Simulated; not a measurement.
The elements of this relaxed crystal are hidden behind letters.

```
lattice vectors (Å)
   1.5744    0.9090   10.2294
  -1.5744    0.9090   10.2294
   0.0000   -1.8180   10.2294
fractional positions
X 0.3770 0.3770 0.3770
X 0.6230 0.6230 0.6230
X 0.1243 0.1243 0.1243
X 0.8757 0.8757 0.8757
Z 0.2474 0.2474 0.2474
Z 0.0000 0.0000 0.0000
Z 0.7526 0.7526 0.7526
```

These are results of DFT PBE, scalar-relativistic, plane waves, PAW, not measurements. Cutoff 420 eV, Γ-centred 12×12×12 mesh (7-atom cell), Gaussian smearing of 0.10 eV, no spin polarisation.

```
Space group                                 : R-3m (No. 166)
Conventional cell                           : a = 3.149 Å, c = 30.688 Å
Volume per atom                             : 12.55 Å³
Density                                     : 7.71 g/cm³
Energy over the elements                    : −0.55 eV/atom
Gap on the 12×12×12 mesh of the 7-atom cell : 0 eV (a metal)
```

Energies are uncorrected and count from the elements' standard states at the same level.

Task: X is a d-block element of period 5 and Z is a p-block element of period 2. Which elements are they?

Result: X = Nb, Z = C, so the formula is Nb4C3. Density times volume gives a mean mass of 7.71 × 12.55/1.6605 = 58.3 u per atom, and this set has 58.2 u. Nb on its first site has 6 C at 2.23–2.26 Å; around Nb on its second site lie 3 C at 2.17 Å; C on a site of symmetry 3m has 6 Nb at 2.17–2.23 Å; 1 more site not described. Other sets within the hints have nearly the same mass, so mass alone doesn't settle it; this one was computed.

A structure relaxed within its symmetry needn't be a true minimum.

Wall-clock times with 7 atoms in the input, where recorded: PBE single point (2 runs), 3.3 to 15 s each; PBE cell relaxation, 2.9 min. They ran on one thread of AMD EPYC 7R43 (Zen 3). Launch command: `dft run input.yaml --threads 1 --pin off --max-ram 2560MiB --backend cpu --events-out ev --progress --plain --runs-dir out`. The times give a sense of scale, and aren't a controlled comparison. The hosts were shared, and the program was a development build.
